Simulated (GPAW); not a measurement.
The system is In.

```
In
1.0
    -1.88253    1.88253    1.88253
     1.88253   -1.88253    1.88253
     1.88253    1.88253   -1.88253
In
1
Direct
  0.00000 0.00000 0.00000
```

This isn't the form of In at room conditions, which is tetragonal.

```yaml
Program: GPAW 26.7.0
Task: relaxation of cell and atoms
Functional: PBEsol
Potentials_or_basis: PAW data sets generated in the run's folder for this functional
Cutoff: 600 eV
Basis: pw
k_mesh: 10 × 10 × 10
Occupations: fermi-dirac, width 0.05 eV
Spin: no spin polarisation
```

At the start: pressure -1.7 GPa; volume 26.69 Å³/atom.

Question: How do energy, volume and symmetry change on relaxing?

Answer: Over 3 steps the energy falls by 5.8 meV/atom and the volume is 25.51 Å³/atom (-4.4 %); space group Im-3m (No. 229, to 0.05 Å).

The path:
| step | energy change (eV) | largest force (eV/Å) | pressure (GPa) | volume (Å³) |
| --- | --- | --- | --- | --- |
| 1 | 0.0000 | 0.0000 | -1.66 | 26.69 |
| 2 | -0.0027 | 0.0000 | -1.24 | 26.37 |
| 3 | -0.0058 | 0.0000 | 0.09 | 25.51 |

Final structure:
```
CELL_PARAMETERS angstrom
-1.85435 1.85435 1.85435
1.85435 -1.85435 1.85435
1.85435 1.85435 -1.85435
ATOMIC_POSITIONS crystal
In 0.00000 0.00000 0.00000
```

Caveat: the real-space grid changes only in steps as the cell moves.

Cost: the PBEsol cell relaxation behind this took 45 s on one thread of Arm Neoverse N1. The host was shared with other jobs.
